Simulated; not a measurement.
## LaAlGe

Method: PBE, scalar-relativistic; no spin polarisation; PAW, 420 eV, 10×10×10 k-mesh, Gaussian smearing of 0.05 eV; PAW files: the program's generated set soft_2.

```xyz
6
Lattice="-2.1870 2.1870 7.4261 2.1870 -2.1870 7.4261 2.1870 2.1870 -7.4261" Properties=species:S:1:pos:R:3 pbc="T T T"
La    0.0000    0.0000   11.1302
La    0.0000    2.1870   -0.0090
Al    0.0000    0.0000    4.9441
Al    2.1870    0.0000    1.2310
Ge    0.0000    0.0000    2.4657
Ge    0.0000    2.1870    6.1788
```

The chain of runs began from a cell as deposited in COD, expanded in volume.

Q: Which orbitals carry the states at the Fermi level, and how many states are there?

A: Within 0.1 eV of it: La 5d 50 %, Al 3p 16 %, Ge 4p 12 % (shares among the projected shells). The density of states at the Fermi level is about 0.84 states/eV per cell, averaged over 0.3 eV.

Density of states (tetrahedra, averaged over 0.5 eV; states/eV per cell of 6 atoms; energy in eV from the Fermi level):

```csv
E (eV),DOS
-6.10,2.1
-5.60,1.6
-5.10,1.0
-4.60,1.9
-4.10,1.0
-3.60,0.9
-3.10,4.2
-2.60,4.3
-2.10,2.9
-1.60,4.2
-1.10,4.3
-0.60,2.4
-0.10,1.5
0.40,3.5
0.90,5.0
1.40,8.6
1.90,38.2
2.40,11.2
2.90,8.5
3.40,6.3
3.90,5.9
```

These numbers lack spin–orbit coupling.

A run of the PBE single point behind this (6 atoms in its input) took 89 s of wall time on 4 threads of AMD EPYC 7R43 (Zen 3), with a peak memory of 1.5 GiB. Command: `dft run input.yaml --threads 4 --pin off --max-ram 8192MiB --backend cpu --events-out ev --progress --plain --runs-dir out`. The host was shared with other jobs. The program was a development build.
